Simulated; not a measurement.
Structures of WSeS: which is lowest?

Plane-wave DFT with scalar-relativistic PAW potentials, cutoff 420 eV, Γ-centred meshes chosen by cell and gap, Gaussian smearing with energies taken to zero width. Every cell was relaxed (cell and atoms) in a run of its own, within the symmetry of its start. Functional: PBEsol.

Relaxed structures (starts from databases or built by putting these elements on another compound's sites):
A. P3m1, 6 atoms in the computed cell, a = 3.206 Å, c = 22.545 Å; sites (symmetry × multiplicity) W 3m. × 1 + 3m. × 1, Se 3m. × 1 + 3m. × 1, S 3m. × 1 + 3m. × 1; start: database
B. P-3m1, 6 atoms in the computed cell, a = 3.208 Å, c = 12.975 Å; sites (symmetry × multiplicity) W 3m. × 2, Se 3m. × 2, S 3m. × 2; start: database

Rank them by energy. Could pressure change the order?

```csv
structure,group,E − E(lowest) (meV/atom),V (Å³/atom),gap on mesh (eV)
B,P-3m1,0.0,19.27,0.92
A,P3m1,8.1,33.44,0.98
```

B is lowest, 8 meV/atom under A. The lowest is also the densest of these, so pressure wouldn't bring one of the others in at first order. Other structures may lie lower than all of these, and vibrations aren't counted.

Spin-orbit coupling is left out, which matters for the bands of heavy elements. Each cell of WSeS holds layers, and where no dispersion correction was added their binding is poorly described.

Run times: of two timed runs behind this (PBEsol cell relaxation; inputs of 6 atoms), the shorter took 35 s of wall time and the longer 61 s, on 2 to 4 threads of Arm Neoverse V2 or Intel Xeon Platinum 8259CL (Skylake/Cascade Lake). The hosts were shared, so the times are rough. The program was a development build.
